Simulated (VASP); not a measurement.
Set up this calculation in VASP 6.6.1, as the native input.

| Item | Value |
| --- | --- |
| Task | band structure |
| Functional | PBE |
| Dispersion | dDsC |
| Potentials or basis | VASP PAW PBE potentials, release 64 (Zr_sv, H) |
| Cutoff | 520 eV |
| k mesh | 7 × 7 × 4 |
| Occupations | fermi-dirac, width 0.05 eV |
| Spin | spin-orbit coupling, no magnetisation |
| Hubbard terms | Zr d U = 8 eV, J = 1.0 eV |
| LDAUTYPE | 2 |
| Hund's J | 1 |
| Further INCAR settings | ALGO = Normal; EDIFF = 1e-07; NBANDS = 40 |

The structure of ZrH lies in POSCAR:

```
ZrH
1.0
    0.0000000000     -3.2878160000      0.0000000000
    1.6439080000     -1.6439080000     -2.5043990000
    4.9317240000     -1.6439080000      2.5043990000
Zr H
2 2
Cartesian
    2.9713211328     -3.3178102522      0.1676447195
    0.1047907346     -0.1093756269      0.0134014147
    3.2641730028     -1.4670283487      1.1920356967
    1.8792551298     -3.3253257722     -1.3730818309
```

The cell comes from a database or a generator and needn't be the stable form of this composition.

The cell isn't the ideal one: all atoms moved at random, sigma 0.15 Å a component.

These files were run (other wordings do the same):

INCAR

```
  PREC = Accurate
  ENCUT = 520
  EDIFF = 1E-7
  ISMEAR = -1
  SIGMA = 0.05
  LREAL = F
  LASPH = T
  NELM = 60
  ALGO = Normal
  ISIF = 2
  LWAVE = F
  LCHARG = F
  MAGMOM = 0 0 0 0 0 0 0 0 0 0 0 0
  LORBIT = 11
  LSORBIT = T
  GGA_COMPAT = F
  LMAXMIX = 4
  LDAU = T
  LDAUTYPE = 2
  LDAUL = 2 -1
  LDAUU = 8 0
  LDAUJ = 1 0
  LDAUPRINT = 1
  GGA = PE
  IVDW = 4
  NBANDS = 40
```

KPOINTS

```
regular mesh
0
Gamma
  7 7 4
```

KPOINTS_OPT

```
path GYFLI,I1ZF1,YX1,XGN,MG
15
line-mode
reciprocal
 0.0000000000  0.0000000000  0.0000000000  G
 0.0000000000  0.5000000000  0.5000000000  Y

 0.0000000000  0.5000000000  0.5000000000  Y
 0.0000000000  0.5241567761  0.4026894458  F

 0.0000000000  0.5241567761  0.4026894458  F
 0.0000000000  0.5000000000  0.0000000000  L

 0.0000000000  0.5000000000  0.0000000000  L
-0.3922820739  0.3038589630 -0.1961410370  I

-0.6077179261 -0.3038589630 -0.8038589630  I1
 0.0000000000  0.0000000000 -0.5000000000  Z

 0.0000000000  0.0000000000 -0.5000000000  Z
 0.0000000000  0.4758432239 -0.4026894458  F1

 0.0000000000  0.5000000000  0.5000000000  Y
-0.3211410370  0.3394294815  0.3394294815  X1

-0.6788589630 -0.3394294815 -0.3394294815  X
 0.0000000000  0.0000000000  0.0000000000  G

 0.0000000000  0.0000000000  0.0000000000  G
-0.5000000000  0.0000000000  0.0000000000  N

-0.5000000000  0.0000000000 -0.5000000000  M
 0.0000000000  0.0000000000  0.0000000000  G
```

Potentials or basis: VASP PAW PBE potentials, release 64 (Zr_sv, H).

Run with:

```console
$ cat potpaw_PBE.64/Zr_sv/POTCAR potpaw_PBE.64/H/POTCAR > POTCAR
$ mpirun -np 1 vasp_ncl > vasp.out
```

It gave:

```json
{"Pressure": "15.1 GPa", "Largest force": "3.817 eV/Å", "Valence electrons inside the program's atomic spheres": "Zr 9.55, 9.48; H 0.62, 0.64", "Hirshfeld charges": "Zr +0.29, +0.27; H -0.28 e", "Dispersion energy per atom": "-0.140 eV"}
```

Caveat: the U is typed as a test and isn't derived for this compound; forces of over 1 eV/Å show positions far from the minimum, so gaps and moduli don't describe the material at rest.

Wall time 11 min on 1 thread of Intel(R) Xeon(R) 6975P-C (Granite Rapids), on a shared host, peak memory 1.1 GiB.
